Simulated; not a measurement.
Th, one cell by several methods

```
CELL_PARAMETERS angstrom
0.00000 2.54215 2.54215
2.54215 0.00000 2.54215
2.54215 2.54215 0.00000
ATOMIC_POSITIONS crystal
Th 0.00000 0.00000 0.00000
```

The conventional cell has a = 5.084 Å, b = 5.084 Å, c = 5.084 Å, α = 90.00°, β = 90.00°, γ = 90.00°. Th (atom 1) is surrounded by 12 Th at 3.60 Å.

The cell is COD entry 9008485, as deposited and not checked against the literature; nothing was relaxed.

No spin–orbit coupling, which matters for the heavy atoms here.

Levels of theory: DFT, PBE, PAW with the program's default frozen-core files, scalar-relativistic; DFT, PBE, all-electron PAW with datasets made for the crystal, scalar-relativistic; DFT, PBE, all-electron LAPW, scalar-relativistic.

For PAW: a Γ-centred 14×14×14 k mesh, Fermi–Dirac smearing of 0.05 eV, cutoff 420 eV, no spin polarisation. The crystal-made all-electron datasets (AE datasets) take a cutoff of 280 eV at this cell. LAPW targets a basis error of 1 meV/atom. The runs share mesh, smearing and spin set-up. Plane-wave (PAW) pressures include the program's estimate of the Pulay term.

Stress and pressure are positive in compression.

Levels count from the Fermi level.

```csv
quantity,PAW,AE datasets,LAPW
pressure (GPa),-1.34,-1.28,-1.28
highest filled level at L (eV),-2.887,-2.889,-2.889
lowest empty level at L (eV),0.673,0.678,0.678
highest filled level at Γ (eV),-4.743,-4.745,-4.745
lowest empty level at Γ (eV),0.553,0.557,0.558
highest filled level at K (eV),-0.700,-0.701,-0.701
lowest empty level at K (eV),1.529,1.535,1.535
```

PAW's pressure differs from the LAPW value by -0.06 GPa. Datasets made for the crystal and LAPW share parts of one code, so their agreement isn't an independent check.

Run times: 3 timed runs behind this took 7.6 to 13 s of wall time each, on one thread (processor not recorded). The program was a development build.
